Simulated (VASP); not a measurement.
Runs of VASP 6.6.1 on HgF2. It takes space group Fm-3m (No. 225, cubic). The conventional cell has a = 5.539 Å, b = 5.539 Å, c = 5.539 Å, α = 90.00°, β = 90.00°, γ = 90.00°. Hg (site symmetry m-3m) is surrounded by 8 F at 2.40 Å. F (site symmetry -43m) is surrounded by 4 Hg at 2.40 Å. The cell comes from a database or a generator and needn't be the stable form of this composition.

```tsv
task	cell	cutoff (eV)	target pressure	gap on the mesh (eV)	pressure (GPa)
single point	Fm-3m, 14.16 Å³/atom	520	-	0.76	0.5
single point	Fm-3m, 13.55 Å³/atom	520	-	0.76	5.7
single point	Fm-3m, 13.06 Å³/atom	520	-	0.75	(a)
relaxation of cell and atoms	relaxed to 5 GPa	600	5 GPa	0.76	5.0
relaxation of cell and atoms	relaxed	600	-	0.77	0.0
relaxation of cell and atoms	relaxed to 10 GPa	600	10 GPa	0.75	10.0
```

Alike in all rows: level PBEsol; potentials or basis VASP PAW PBE potentials, release 64 (Hg, F); no spin polarisation; k mesh 8 × 8 × 8; smearing gaussian 0.02 eV.

Q: Estimate the missing entries.

A: (a) 10.9.

Caveats: the PAW data sets were made with another functional, which shifts forces and pressure a little; spin-orbit coupling is left out, which moves the levels of the heavy elements; the cell is relaxed towards a set pressure, so the enthalpy falls and the energy may rise (some runs).

A k mesh can miss the band edges, and the runs leave out spin-orbit coupling on Hg.

Wall times with 3 atoms in the input: PBEsol single point (3 runs), 16 to 23 s each; PBEsol cell relaxation (3 runs), 35 to 48 s each. They ran on one MPI rank of Intel Xeon Platinum 8488C (Sapphire Rapids). Launch command: `mpirun -np 1 vasp_std > vasp.out`. This isn't a like-for-like benchmark. The hosts were shared with other jobs, which can slow a run.
